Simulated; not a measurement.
# TePt: levels along high-symmetry lines

```
CELL_PARAMETERS angstrom
1.98157 1.14406 6.66103
-1.98157 1.14406 6.66103
0.00000 -2.28812 6.66103
ATOMIC_POSITIONS crystal
Te 0.59800 0.59800 0.59800
Te 0.40200 0.40200 0.40200
Pt 0.87033 0.87033 0.87033
Pt 0.12967 0.12967 0.12967
```

Atoms are numbered in the order listed.

The geometry is COD entry 1535251, unchecked; take it as a test cell. It differs from other determinations.

No spin–orbit coupling, which matters for the heavy atoms here.

The calculation used DFT, PBE, all-electron LAPW, scalar-relativistic.

Numerical set-up: a Γ-centred 11×11×11 k mesh, Fermi–Dirac smearing of 0.08 eV, basis error target 0.5 meV/atom, no spin polarisation.

Points in fractions of the reciprocal vectors of this cell: Γ (0, 0, 0), T (0.5, 0.5, 0.5), H2 (0.814, 0.186, 0.5), H0 (0.5, -0.186, 0.186), L (0.5, 0, 0), S0 (0.343, -0.343, 0), S2 (0.657, 0, 0.343), F (0.5, 0, 0.5). The path joins them by straight lines in the order Γ–T–H2–H0–L–Γ–S0–S2–F; legs that retrace an earlier one aren't tabulated. Energies are in eV from the Fermi level.

Problem. Is there a gap?

Solution. none: bands cross the Fermi level, a metal.

Problem. List the levels between -20 and 10 eV at the symmetry points.

Solution. 
Γ: -13.33, -11.78, -6.80, -5.50 (×2), -4.83 (×2), -4.39, -3.05 (×2), -1.99 (×2), -1.75, 0.70 (×2), 0.86, 1.31, 2.87 (×2), 4.65, 6.10, 6.40 (×2), 7.96, 8.13 (×2), 8.83
T: -12.75, -12.64, -5.47 (×3), -4.89 (×2), -4.83, -3.04 (×2), -1.98 (×2), -1.70, -1.61, 1.26 (×2), 1.97 (×2), 3.54, 4.61, 4.82, 6.83 (×2), 8.39 (×2), 9.24
H2: -11.63, -11.44, -5.76, -5.65, -5.45, -5.29, -4.79, -3.91, -3.75, -3.34, -3.22, -2.40, -2.38, -2.05, -1.28, -1.26, -0.37, 1.14, 3.40, 3.44, 7.04, 7.61, 7.98, 8.64, 9.24, 9.56
H0: -11.63, -11.44, -5.76, -5.65, -5.45, -5.29, -4.79, -3.91, -3.75, -3.34, -3.22, -2.40, -2.38, -2.05, -1.28, -1.26, -0.37, 1.14, 3.40, 3.44, 7.04, 7.61, 7.98, 8.64, 9.24, 9.56
L: -11.91, -11.39, -6.59, -6.33, -4.94, -4.46, -4.33, -4.01, -3.23, -2.98, -2.85, -2.56, -2.52, -1.99, -1.88, -1.03, 0.32, 1.36, 2.01, 3.84, 4.88, 8.57, 9.19, 9.27, 9.68, 9.79
S0: -11.64, -11.41, -5.82, -5.52, -5.50, -5.38, -4.77, -3.91, -3.65, -3.36, -2.93, -2.77, -2.33, -2.06, -1.54, -0.81, -0.71, 1.19, 3.10, 4.09, 6.42, 7.62, 8.24, 8.90, 9.45, 9.49
S2: -11.64, -11.41, -5.82, -5.52, -5.50, -5.38, -4.77, -3.91, -3.65, -3.36, -2.93, -2.77, -2.33, -2.06, -1.54, -0.81, -0.71, 1.19, 3.10, 4.09, 6.42, 7.62, 8.24, 8.90, 9.45, 9.49
F: -11.71, -11.63, -6.60, -5.94, -5.07, -5.03, -4.01, -3.83, -3.52, -2.86, -2.78, -2.51, -2.49, -1.83, -1.72, -1.31, -1.16, 2.54, 3.84, 4.83, 5.55, 5.59, 6.11, 6.62

Run time: the run behind this (4 atoms in its input) needed 8.4 min (wall time) on one thread (processor not recorded). The program was a development build.
